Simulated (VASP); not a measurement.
# HfO2 (Fm-3m) in VASP: notebook

Aim: see how the results for HfO2 move with the level of theory and the settings. Levels: PBEsol, RPBE. Tasks: relaxation of cell and atoms.

All numbers are computed with VASP 6.6.1; they aren't measurements. Logs are shortened: lines on timing, memory, paths and dates and some standing lists are left out, and cuts for length are marked.

### 1 The crystal as given

It takes space group Fm-3m (No. 225, cubic). Conventional cell: a = 5.032 Å, b = 5.032 Å, c = 5.032 Å, α = 90.00°, β = 90.00°, γ = 90.00°. Hf (site symmetry m-3m) is surrounded by 8 O at 2.18 Å. Around O (site symmetry -43m) lie 4 Hf at 2.18 Å.

Measurements of this composition are mostly on another form, of space group No. 14.

### 2 Relaxation of cell and atoms, PBEsol

The input, INCAR:

```
SYSTEM = HfO2
PREC = Accurate
ENCUT = 580
EDIFF = 1E-7
ISMEAR = 0
SIGMA = 0.02
LREAL = .False.
LASPH = .True.
NELM = 60
ALGO = Fast
ISIF = 3
LWAVE = .False.
LCHARG = .False.
GGA = PS
IBRION = 2
NSW = 90
EDIFFG = -0.005
```

The input, KPOINTS:

```
regular mesh
0
Gamma
  8 8 8
  0 0 0
```

The input, POSCAR:

```
HfO2
1.0
    0.0000000000      2.5160796100      2.5160796100
    2.5160796100      0.0000000000      2.5160796100
    2.5160796100      2.5160796100      0.0000000000
Hf O
1 2
Direct
    0.0000000000      0.0000000000      0.0000000000
    0.7500000000      0.7500000000      0.7500000000
    0.2500000000      0.2500000000      0.2500000000
```

Potentials or basis: VASP PAW PBE potentials, release 64 (Hf, O).

The run is started by

```bash
$ cat potpaw_PBE.64/Hf/POTCAR potpaw_PBE.64/O/POTCAR > POTCAR
$ mpirun -np 1 vasp_std > vasp.out
```

OUTCAR:

```text
SYSTEM = HfO2
   PREC = Accurate
   ENCUT = 580
   EDIFF = 1E-7
   ISMEAR = 0
   LREAL = .False.
   LASPH = .True.
   NELM = 60
   ISIF = 3
   GGA = PS
   IBRION = 2
   NSW = 90
   EDIFFG = -0.005

 ion  position               nearest neighbor table
   1  0.000  0.000  0.000-   2 2.18   2 2.18   2 2.18   2 2.18   3 2.18   3 2.18   3 2.18   3 2.18

   2  0.750  0.750  0.750-   1 2.18   1 2.18   1 2.18   1 2.18
   3  0.250  0.250  0.250-   1 2.18   1 2.18   1 2.18   1 2.18

  LATTYP: Found a face centered cubic cell.
 ALAT       =     5.0321592200

  Lattice vectors:

 A1 = (   0.0000000000,   2.5160796100,   2.5160796100)
 A2 = (   2.5160796100,   0.0000000000,   2.5160796100)
 A3 = (   2.5160796100,   2.5160796100,   0.0000000000)

Analysis of symmetry for initial positions (statically):
=====================================================================
 Subroutine PRICEL returns:
 Original cell was already a primitive cell.

 Routine SETGRP: Setting up the symmetry group for a
 face centered cubic supercell.

 Subroutine GETGRP returns: Found 48 space group operations
 (whereof 48 operations were pure point group operations)
 out of a pool of 48 trial point group operations.

The static configuration has the point symmetry O_h .

Analysis of symmetry for dynamics (positions and initial velocities):
=====================================================================
 Subroutine PRICEL returns:
 Original cell was already a primitive cell.

 Routine SETGRP: Setting up the symmetry group for a
 face centered cubic supercell.

 Subroutine GETGRP returns: Found 48 space group operations
 (whereof 48 operations were pure point group operations)
 out of a pool of 48 trial point group operations.

The dynamic configuration has the point symmetry O_h .

 Subroutine INISYM returns: Found 48 space group operations
 (whereof 48 operations are pure point group operations),
 and found     1 'primitive' translations

----------------------------------------------------------------------------------------

                                     Primitive cell

  volume of cell :      31.8569

  direct lattice vectors                    reciprocal lattice vectors
     0.000000000  2.516079610  2.516079610    -0.198721852  0.198721852  0.198721852
[... 110 lines left out ...]
  Fermi-wavevector in a.u.,A,eV,Ry     =   1.301309  2.459118 23.040177  1.693405
  Thomas-Fermi vector in A             =   2.432451
   LORBIT       =      0    0 simple, 1 ext, 2 COOP (PROOUT), +10 PAW based schemes
   GGA     = PS    functional components
   LHFCALC =     F    Hartree Fock is set to
   AEXX    =    0.0000 exact exchange contribution
   IVDW    =     0    specifies the selected vdW correction
   LEPSILON=     F    determine dielectric tensor
   LRPA    =     F    only Hartree local field effects (RPA)
 conjugate gradient relaxation of ions
 non-spin polarized calculation
 RMM-DIIS sequential band-by-band and
 Gauss-broadening in eV      SIGMA  =   0.02
  energy-cutoff  :      580.00
  volume of cell :       31.86
 maximum number of plane-waves:      1036
   NGX = 13   NGY = 13   NGZ = 13

--------------------------------------- Ionic step        1  -------------------------------------------

 number of electron      15.9999995 magnetization

 Free energy of the ion-electron system (eV)
  ---------------------------------------------------
  ext. energy  EPLUGINS =         0.00000000
  ---------------------------------------------------
  free energy    TOTEN  =       -31.72103760 eV

  energy without entropy =      -31.72103760  energy(sigma->0) =      -31.72103760

------------------------ aborting loop because EDIFF is reached ----------------------------------------

  FORCE on cell =-STRESS in cart. coord.  units (eV):
  Direction    XX          YY          ZZ          XY          YZ          ZX
  --------------------------------------------------------------------------------------
  -------------------------------------------------------------------------------------
  Total       -0.5347258     -0.5347258     -0.5347258      0.0000000      0.0000000     -0.0000000
  in kB      -26.8929574    -26.8929574    -26.8929574      0.0000000      0.0000000     -0.0000000
  external PRESSURE =     -26.8929574 kB  Pullay stress =       0.0000000 kB
[... 61 lines left out ...]
--------------------------------------- Ionic step        3  -------------------------------------------

 number of electron      15.9999998 magnetization

 Free energy of the ion-electron system (eV)
  ---------------------------------------------------
  ext. energy  EPLUGINS =         0.00000000
  ---------------------------------------------------
  free energy    TOTEN  =       -31.72357347 eV

  energy without entropy =      -31.72357347  energy(sigma->0) =      -31.72357347

 E-fermi :   4.7526     XC(G=0): -12.0742

 val. band max:        4.6663828486   @ k =   0.5000   0.5000   0.0000
 cond. band min:       8.3818181677   @ k =   0.5000   0.5000   0.0000
 fundamental gap:      3.7154353191
 Fermi energy:         4.7526220239

 k-point     1 :       0.0000    0.0000    0.0000
  band No.  band energies     occupation
      1     -14.2234      2.00000
      2     -10.9604      2.00000
      3      -0.9417      2.00000
      4      -0.9417      2.00000
      5      -0.9417      2.00000
      6       4.0278      2.00000
      7       4.0278      2.00000
      8       4.0278      2.00000
      9       8.4571      0.00000
     10       8.4571      0.00000
     11      10.5638      0.00000
     12      15.4151      0.00000
[... 331 lines left out ...]
 k-point    24 :      -0.3750    0.2500    0.1250
  band No.  band energies     occupation
      1     -12.5998      2.00000
      2     -12.0995      2.00000
      3      -0.4257      2.00000
      4       0.0000      2.00000
      5       0.9728      2.00000
      6       2.3438      2.00000
      7       3.2447      2.00000
      8       3.3647      2.00000
      9       9.2321      0.00000
     10       9.6657      0.00000
     11      11.8481      0.00000
     12      12.9342      0.00000

 [... further k-points ...]

------------------------ aborting loop because EDIFF is reached ----------------------------------------

  FORCE on cell =-STRESS in cart. coord.  units (eV):
  Direction    XX          YY          ZZ          XY          YZ          ZX
  --------------------------------------------------------------------------------------
  -------------------------------------------------------------------------------------
  Total        0.0018234      0.0018234      0.0018234      0.0000000      0.0000000     -0.0000000
  in kB        0.0925723      0.0925723      0.0925723      0.0000000      0.0000000     -0.0000000
  external PRESSURE =       0.0925723 kB  Pullay stress =       0.0000000 kB
[... 18 lines left out ...]
  FREE ENERGIE OF THE ION-ELECTRON SYSTEM (eV)
  ---------------------------------------------------
  free  energy   TOTEN  =       -31.7235734671 eV

  energy  without entropy=      -31.7235734671  energy(sigma->0) =      -31.72357347

 reached required accuracy - stopping structural energy minimisation
```

Wall time 20 s (1 thread of Intel Xeon 6975P-C (Granite Rapids), shared host); peak memory 0.17 GiB.

Results:

```yaml
Free_energy: -31.7236 eV
Relaxed_volume: 10.52 Å³/atom
Relaxed_cell: a = 3.547 Å, b = 3.547 Å, c = 3.547 Å, α = 60.00°, β = 60.00°, γ = 60.00°
Space_group_after_relaxing_to_0.05_Å: Fm-3m (No. 225)
Energy_gained_by_relaxing: 0.8 meV/atom
Ionic_steps: 3
Pressure_after_relaxing: 0.0 GPa
Band_gap_on_the_k_mesh: 3.72 eV, direct
```

Step by step:
| step | energy change (eV) | largest force (eV/Å) | pressure (GPa) | volume (Å³) |
| --- | --- | --- | --- | --- |
| 1 | 0.0000 | 0.0000 | -2.69 | 31.86 |
| 2 | 0.0052 | 0.0000 | 4.93 | 31.04 |
| 3 | -0.0025 | 0.0000 | 0.01 | 31.56 |

Final structure:
```
Hf O
1.0
     0.00000    2.50817    2.50817
     2.50817    0.00000    2.50817
     2.50817    2.50817    0.00000
Hf O
1 2
Cartesian
  0.0000 0.0000 0.0000
  3.7623 3.7623 3.7623
  1.2541 1.2541 1.2541
```

Levels at points of the mesh, in eV from the valence-band top:
```
           k point  band 6  band 7  band 8  band 9  band 10  band 11
(0.00, 0.00, 0.00)   -0.64   -0.64   -0.64    3.79     3.79     5.90
(0.50, 0.00, 0.00)   -2.86   -1.91   -1.91    4.57     4.57     7.18
(0.50, 0.50, 0.00)   -1.61   -1.61    0.00    3.72     5.52     6.82
```

Caveat: the PAW data sets were made with another functional, which shifts forces and pressure a little; spin-orbit coupling is left out, which moves the levels of the heavy elements.

### 3 Relaxation of cell and atoms, PBEsol

INCAR: that of step 2 with these lines changed.

```diff
@@ -2,3 +2,3 @@
 PREC = Accurate
-ENCUT = 580
+ENCUT = 480
 EDIFF = 1E-7
```

KPOINTS is that of step 2.

POSCAR is that of step 2.

Potentials or basis: VASP PAW PBE potentials, release 64 (Hf_pv, O_s).

The run is started by

```bash
$ cat potpaw_PBE.64/Hf_pv/POTCAR potpaw_PBE.64/O_s/POTCAR > POTCAR
$ mpirun -np 1 vasp_std > vasp.out
```

OUTCAR:

```text
SYSTEM = HfO2
   PREC = Accurate
   ENCUT = 480
   EDIFF = 1E-7
   ISMEAR = 0
   LREAL = .False.
   LASPH = .True.
   NELM = 60
   ISIF = 3
   GGA = PS
   IBRION = 2
   NSW = 90
   EDIFFG = -0.005

 ion  position               nearest neighbor table
   1  0.000  0.000  0.000-   2 2.18   2 2.18   2 2.18   2 2.18   3 2.18   3 2.18   3 2.18   3 2.18

   2  0.750  0.750  0.750-   1 2.18   1 2.18   1 2.18   1 2.18
   3  0.250  0.250  0.250-   1 2.18   1 2.18   1 2.18   1 2.18

  LATTYP: Found a face centered cubic cell.
 ALAT       =     5.0321592200

  Lattice vectors:

 A1 = (   0.0000000000,   2.5160796100,   2.5160796100)
 A2 = (   2.5160796100,   0.0000000000,   2.5160796100)
 A3 = (   2.5160796100,   2.5160796100,   0.0000000000)

Analysis of symmetry for initial positions (statically):
=====================================================================
[... 279 lines left out ...]
      8      -0.8455      2.00000
      9       4.1120      2.00000
     10       4.1120      2.00000
     11       4.1120      2.00000
     12       8.5969      0.00000
     13       8.5969      0.00000
     14      10.6300      0.00000
[... 401 lines left out ...]
      2     -24.9539      2.00000
      3     -24.8403      2.00000
      4     -12.4191      2.00000
      5     -11.7926      2.00000
      6      -0.3067      2.00000
      7       0.0938      2.00000
      8       1.0674      2.00000
      9       2.4449      2.00000
     10       3.3299      2.00000
     11       3.4570      2.00000
     12       9.3584      0.00000
     13       9.8027      0.00000
     14      11.9822      0.00000
     15      13.0588      0.00000

 [... further k-points ...]

------------------------ aborting loop because EDIFF is reached ----------------------------------------

  FORCE on cell =-STRESS in cart. coord.  units (eV):
  Direction    XX          YY          ZZ          XY          YZ          ZX
  --------------------------------------------------------------------------------------
  -------------------------------------------------------------------------------------
  Total       -0.0025707     -0.0025707     -0.0025707      0.0000000      0.0000000     -0.0000000
  in kB       -0.1302270     -0.1302270     -0.1302270      0.0000000      0.0000000     -0.0000000
  external PRESSURE =      -0.1302270 kB  Pullay stress =       0.0000000 kB
[... 18 lines left out ...]
  FREE ENERGIE OF THE ION-ELECTRON SYSTEM (eV)
  ---------------------------------------------------
  free  energy   TOTEN  =       -31.6348308825 eV

  energy  without entropy=      -31.6348308825  energy(sigma->0) =      -31.63483088

 reached required accuracy - stopping structural energy minimisation
```

CONTCAR:

```text
HfO2
   1.00000000000000
     0.0000000000000000    2.5100030095081416    2.5100030095081416
     2.5100030095081416    0.0000000000000000    2.5100030095081416
     2.5100030095081416    2.5100030095081416    0.0000000000000000
  Hf              O
     1     2
Direct
     0.0000000000000000    0.0000000000000000    0.0000000000000000
     0.7500000000000000    0.7500000000000000    0.7500000000000000
     0.2500000000000000    0.2500000000000000    0.2500000000000000

  0.00000000E+00  0.00000000E+00  0.00000000E+00
  0.00000000E+00  0.00000000E+00  0.00000000E+00
  0.00000000E+00  0.00000000E+00  0.00000000E+00
```

Wall time 21 s (1 thread of Intel Xeon 6975P-C (Granite Rapids), shared host); peak memory 0.17 GiB.

What came out:

```yaml
Free_energy: -31.6348 eV
Relaxed_volume: 10.54 Å³/atom
Relaxed_cell: a = 3.550 Å, b = 3.550 Å, c = 3.550 Å, α = 60.00°, β = 60.00°, γ = 60.00°
Space_group_after_relaxing_to_0.05_Å: Fm-3m (No. 225)
Energy_gained_by_relaxing: 0.5 meV/atom
Ionic_steps: 3
Pressure_after_relaxing: 0.0 GPa
Band_gap_on_the_k_mesh: 3.75 eV, direct
```

Step by step:
```
step  energy change (eV)  largest force (eV/Å)  pressure (GPa)  volume (Å³)
   1              0.0000                0.0000           -1.95        31.86
   2              0.0022                0.0000            3.25        31.26
   3             -0.0014                0.0000           -0.01        31.63
```

Final structure:
```yaml
crystal:
  lattice:
    - [0.00000, 2.51000, 2.51000]
    - [2.51000, 0.00000, 2.51000]
    - [2.51000, 2.51000, 0.00000]
  atoms:
    - { symbol: Hf, position: [0.00000, 0.00000, 0.00000] }
    - { symbol: O, position: [0.75000, 0.75000, 0.75000] }
    - { symbol: O, position: [0.25000, 0.25000, 0.25000] }
```

Levels at points of the mesh, in eV from the valence-band top:
| k point | band 8 | band 9 | band 10 | band 11 | band 12 | band 13 | band 14 | band 15 |
| --- | --- | --- | --- | --- | --- | --- | --- | --- |
| (0.00, 0.00, 0.00) | -5.59 | -0.63 | -0.63 | -0.63 | 3.85 | 3.85 | 5.89 | 10.80 |
| (0.50, 0.00, 0.00) | -3.13 | -2.84 | -1.89 | -1.89 | 4.63 | 4.63 | 7.24 | 8.94 |
| (0.50, 0.50, 0.00) | -3.57 | -1.60 | -1.60 | 0.00 | 3.75 | 5.59 | 6.87 | 8.40 |

Caveat: the PAW data sets were made with another functional, which shifts forces and pressure a little; spin-orbit coupling is left out, which moves the levels of the heavy elements.

(Part 1 of 2 ends here.)
